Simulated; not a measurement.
## CsAu: the effect of functional

CsAu:

```xyz
2
Lattice="4.2294 0.0000 0.0000 0.0000 4.2294 0.0000 0.0000 0.0000 4.2294" Properties=species:S:1:pos:R:3 pbc="T T T"
Au    0.0000    0.0000    0.0000
Cs    2.1147    2.1147    2.1147
```

The cell isn't the ideal one: volume scaled by 0.98.

Alike in all runs:

* Program: an electronic-structure code
* Task: single point
* Potentials or basis: all-electron LAPW, scalar-relativistic
* Cutoff: 125 eV (chosen from the basis error)
* Basis error allowed: 0.001 eV/atom
* k mesh: 6 × 6 × 6
* Occupations: fermi-dirac, width 0.05 eV
* Spin: no spin polarisation

```csv
functional,gap on the mesh (eV),pressure (GPa)
LDA,0.86,-2.0
PBEsol,0.86,-0.6
r2SCAN,?,?
```

Task: What does the run with functional r2SCAN give?

Result: gap on the mesh 1.28 eV; pressure 0.5 GPa.

Caveats: spin-orbit coupling is left out, which moves the levels of the heavy elements.

A k mesh can miss the band edges.

Runs at the PBE level aren't shown here.

Wall-clock times with 2 atoms in the input: LDA single point, 4.3 s; PBEsol single point, 4.3 s; r2SCAN single point, 6.1 s. They ran on one thread of Intel Xeon 6975P-C (Granite Rapids). Each time covers all that its run computed. The hosts were shared, so the times are rough. The program was a development build.
